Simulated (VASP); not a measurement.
Crystal: SrHfO3.

```xyz
20
Lattice="5.7646 0.0000 0.0000 0.0000 8.1344 0.0000 0.0000 0.0000 5.7516" Properties=species:S:1:pos:R:3 pbc="T T T"
Sr    2.9745    2.0336    0.0230
Sr    2.7901    6.1008    5.7286
Sr    5.6724    6.1008    2.8988
Sr    0.0922    2.0336    2.8528
Hf    0.0000    0.0000    0.0000
Hf    0.0000    4.0672    0.0000
Hf    2.8823    0.0000    2.8758
Hf    2.8823    4.0672    2.8758
O     5.6839    2.0336    5.3892
O     0.0807    6.1008    0.3624
O     2.9630    6.1008    2.5134
O     2.8016    2.0336    3.2382
O     1.6077    0.2725    1.2590
O     4.1569    4.3397    4.4926
O     1.2746    7.8619    4.1348
O     4.4900    3.7947    1.6168
O     4.1569    7.8619    4.4926
O     1.6077    3.7947    1.2590
O     4.4900    0.2725    1.6168
O     1.2746    4.3397    4.1348
```

* Program: VASP 6.6.1
* Task: relaxation of cell and atoms
* Functional: LDA
* Potentials or basis: VASP PAW LDA potentials, release 64 (Sr_sv, Hf_pv, O)
* Cutoff: 600 eV
* k mesh: 4 × 3 × 4
* Occupations: gaussian, width 0.05 eV
* Spin: no spin polarisation

At the start: pressure -5.0 GPa; volume 13.49 Å³/atom.

Problem. Where does the relaxation end?

Solution. Over 15 steps the energy falls by 9.6 meV/atom and the volume is 13.05 Å³/atom (-3.2 %); space group Pnma (No. 62, to 0.05 Å).

The path:
| step | energy change (eV) | largest force (eV/Å) | pressure (GPa) | volume (Å³) |
| --- | --- | --- | --- | --- |
| 1 | 0.0000 | 0.1826 | -5.05 | 269.70 |
| 2 | 0.0521 | 0.2333 | 7.04 | 253.46 |
| 3 | -0.1280 | 0.1585 | 0.11 | 262.10 |
| 4 | -0.1280 | 0.1590 | 0.22 | 261.95 |
| 5 | -0.1420 | 0.1439 | 0.15 | 261.90 |
| 6 | -0.1519 | 0.2285 | 0.06 | 261.80 |
| 7 | -0.1616 | 0.1871 | -0.08 | 261.85 |
| 8 | -0.1772 | 0.0691 | -0.49 | 261.99 |
| 9 | -0.1779 | 0.0594 | -0.59 | 262.02 |
| 10 | -0.1842 | 0.0658 | 0.34 | 260.65 |
| 11 | -0.1842 | 0.0666 | 0.45 | 260.51 |
| 12 | -0.1882 | 0.0654 | 0.13 | 260.88 |
| 13 | -0.1887 | 0.0651 | -0.04 | 261.08 |
| 14 | -0.1900 | 0.0478 | -0.04 | 261.08 |
| 15 | -0.1911 | 0.0156 | -0.03 | 261.06 |

Final structure:
```cif
data_structure
_symmetry_space_group_name_H-M 'P 1'
_symmetry_Int_Tables_number 1
_cell_length_a 5.7144
_cell_length_b 8.0399
_cell_length_c 5.6823
_cell_angle_alpha 90.000
_cell_angle_beta 90.000
_cell_angle_gamma 90.000
_cell_volume 261.06
loop_
_atom_site_label
_atom_site_type_symbol
_atom_site_fract_x
_atom_site_fract_y
_atom_site_fract_z
_atom_site_occupancy
Sr1 Sr 0.52930 0.25000 0.00712 1
Sr2 Sr 0.47070 0.75000 0.99288 1
Sr3 Sr 0.97070 0.75000 0.50712 1
Sr4 Sr 0.02930 0.25000 0.49288 1
Hf1 Hf 0.00000 0.00000 0.00000 1
Hf2 Hf 0.00000 0.50000 0.00000 1
Hf3 Hf 0.50000 0.00000 0.50000 1
Hf4 Hf 0.50000 0.50000 0.50000 1
O1 O 0.98386 0.25000 0.92714 1
O2 O 0.01614 0.75000 0.07286 1
O3 O 0.51614 0.75000 0.42714 1
O4 O 0.48386 0.25000 0.57286 1
O5 O 0.28322 0.03883 0.21668 1
O6 O 0.71678 0.53883 0.78332 1
O7 O 0.21678 0.96117 0.71668 1
O8 O 0.78322 0.46117 0.28332 1
O9 O 0.71678 0.96117 0.78332 1
O10 O 0.28322 0.46117 0.21668 1
O11 O 0.78322 0.03883 0.28332 1
O12 O 0.21678 0.53883 0.71668 1
```

Cost: the LDA cell relaxation behind this (20 atoms in its input) needed 2.1 h on one MPI rank of Intel Xeon Platinum 8488C (Sapphire Rapids). The command was `mpirun -np 1 vasp_std > vasp.out`. The host was shared with other jobs, which can slow a run.
